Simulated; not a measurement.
**A run on Ca2Si**

```yaml
crystal:
  lattice:
    - [0.0, 3.58523282, 3.58523282]
    - [3.58523282, 0.0, 3.58523282]
    - [3.58523282, 3.58523282, 0.0]
  atoms:
    - { symbol: Ca, position: [0.75, 0.75, 0.75] }
    - { symbol: Ca, position: [0.25, 0.25, 0.25] }
    - { symbol: Si, position: [0.0, 0.0, 0.0] }
kpoints:
  mp_grid: { grid: [7, 7, 7] }
scf:
  occupations: { method: fermi_dirac, width: 0.02 }
hamiltonian:
  xc: pbe
  pseudopotentials: { kind: nc }
  dispersion: d3bjatm
output:
  forces: true
  stress: true
  populations: true
  efg: { quadrupole_moments_barn: { Ca: -0.0408 }, contact_densities: true }
magnetization:
  spin_polarized: true
```

```sh
dft run input.yaml --threads 1 --pin off --max-ram 2560MiB --backend cpu --events-out ev --progress --plain --runs-dir out
```

Q: Does this calculation finish, and if not, why?

A: The input was rejected before any iteration. The program says:

```
Error: output.efg without hamiltonian.pseudopotentials.kind: paw|paw_fr|all_electron or hamiltonian.pseudopotentials.kind: all_electron — the all-electron EFG reconstruction needs the PAW one-centre densities; drop the efg request, or set kind: paw (paw_fr under spin-orbit coupling) (under a functional that reads the kinetic-energy density, kind: paw is refused in some combinations and carries risks of its own in the rest: see hamiltonian.xc for the refusals and hamiltonian.pseudopotentials.kind for the risks, both in the input reference; kind: paw is refused beside gw.static_remainder)
```

Against a sound input the change was `hamiltonian.dispersion`: not typed → d3bjatm; `hamiltonian.pseudopotentials`: {kind: paw} → {kind: nc}; `magnetization`: not typed → {spin_polarized: true}. The message points to `hamiltonian.pseudopotentials`.
